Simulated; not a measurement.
# TaS2, space group R-3m: a test of the smearing width

Program: the Python package of the program (0.2.0).

At the Python prompt:
```pycon
>>> import csv
>>> import dft as az
>>> lattice = az.Lattice.of(
...     (1.66, 0.95840145, 6.09666667),
...     (-1.66, 0.95840145, 6.09666667),
...     (0.0, -1.91680289, 6.09666667),
... )
>>> sites = [
...     ("Ta", (0.0, 0.0, 0.0)),
...     ("S", (0.25, 0.25, 0.25)),
...     ("S", (0.75, 0.75, 0.75)),
... ]
>>> structure = az.Crystal(lattice=lattice)
>>> for symbol, position in sites:
...     structure = structure.atom(symbol, position)
...
>>> structure.resolved().tree()["lattice"]
((1.66, 0.95840145, 6.09666667), (-1.66, 0.95840145, 6.09666667), (0.0, -1.91680289, 6.09666667))
>>> setup = structure.calculation().functional("lda").kpoints(12)
>>> rows = []
>>> for value in [0.25, 0.15, 0.1, 0.05, 0.025]:
...     rep = setup.occupations("cold", width=value).run(threads=1).report
...     rows.append((value, rep["free_energy_ev"] / len(rep["lattice"]["sites"]), rep["n_iterations"], rep["n_kpoints"]))
...
DeckWarning: basis.ecutwfc = 420 eV, auto-derived from the records' recommended cutoffs: set by Ta (normal level)
>>> with open("smear.csv", "w", newline="") as handle:
...     writer = csv.writer(handle)
...     writer.writerow(["width (eV)", "F/atom (eV)", "iterations", "k-points"])
...     writer.writerows([round(v, 5) if isinstance(v, float) else v for v in row] for row in rows)
...
44
>>> for row in rows[:-1]:
...     shift = 1000 * (row[1] - rows[-1][1])
...     print(f"{row[0]}: {shift:+.2f} meV/atom" + ("  (within 1 meV)" if abs(shift) < 1 else ""))
...
0.25: -1.09 meV/atom
0.15: -0.28 meV/atom  (within 1 meV)
0.1: -0.08 meV/atom  (within 1 meV)
0.05: -0.04 meV/atom  (within 1 meV)
```

It writes `smear.csv`:
```csv
width (eV),F/atom (eV),iterations,k-points
0.25,-3808.31841,6,189
0.15,-3808.3176,6,189
0.1,-3808.3174,6,189
0.05,-3808.31736,7,189
0.025,-3808.31732,6,189
```

Going from 0.025 to 0.25 eV changes F by -1.1 meV an atom. This scheme is built to cancel the term in the square of the width, so the shifts stay small and are partly the mesh's error.

Caveats:
- No spin polarisation was allowed.
- Of the deposited cell: the entry's cell lengths or inner coordinates differ somewhat from later room-temperature determinations.
- The narrowest width needs the finest mesh, so the last row is no converged reference.
- Spin-orbit coupling, which matters for elements this heavy, is left out.
- The structure is a deposited one; some such entries were measured under pressure or heat, so a shift against it needn't be the functional's error alone.
- Warnings are shown shortened and without file and line.
- Wall time of the script: 36 s on 1 thread of Arm Neoverse V1, on a shared host, peak memory 0.47 GiB.
